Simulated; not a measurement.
BaMg3 under changes of volume

One of the cells (32.848 Å³/atom); the others are scaled copies at fixed shape and fractional positions:

```xyz
4
Lattice="3.6757 0.0000 0.0000 0.0000 5.2603 0.0000 0.0000 0.0000 6.7954" Properties=species:S:1:pos:R:3 pbc="T T T"
Ba    0.0000    0.0000    1.0828
Mg    0.0000    2.6302    5.2746
Mg    1.8378    2.6302    2.7552
Mg    1.8378    0.0000    4.4782
```

The cell comes from a database or a generator and needn't be the stable form of this composition.

- Program: an electronic-structure code
- Functional: PBE
- Potentials or basis: built-in PAW
- Cutoff: 420 eV (not typed: the program's choice for these potentials)
- k mesh: 7 × 5 × 4
- Occupations: fermi-dirac, width 0.05 eV
- Spin: no spin polarisation

```csv
volume (Å³/atom),energy over the lowest point (meV/atom),pressure (GPa),largest force (eV/Å)
30.877,6.45,1.3,0.084
31.534,2.34,0.8,0.055
32.191,0.25,0.3,0.030
32.848,0.00,-0.1,0.039
33.505,1.41,-0.5,0.058
34.162,4.31,-0.9,0.075
34.819,?,?,?
```

Q: What does the run at 34.819 Å³/atom give?

A: Energy over the lowest point 8.55 meV/atom; pressure -1.2 GPa; largest force 0.091 eV/Å.

Worked out: A Birch-Murnaghan fit of order 3 (a polynomial in V^(-2/3)) to the other rows has its minimum at 32.61 Å³/atom with B0 = V·E''(V) = 21 GPa and B' = 4.0 at fixed shape and positions, which overstates the stiffness. It gives 8.57 meV/atom at 34.819 Å³/atom, against the run's 8.55, and -dE/dV = -1.2 GPa, against -1.2.

Energies are extrapolated to zero smearing.

Cost: 7 timed runs behind this (PBE single point; inputs of 4 atoms) took 2.3 to 3.3 s of wall time each (median 2.6 s), on 2 threads of Intel Xeon Gold 6455B (Sapphire Rapids). Launch command: `dft run input.yaml --threads 2 --pin off --max-ram 5120MiB --backend cpu --events-out ev --progress --plain --runs-dir out`. The hosts were shared, so the times are rough. The program was a development build.
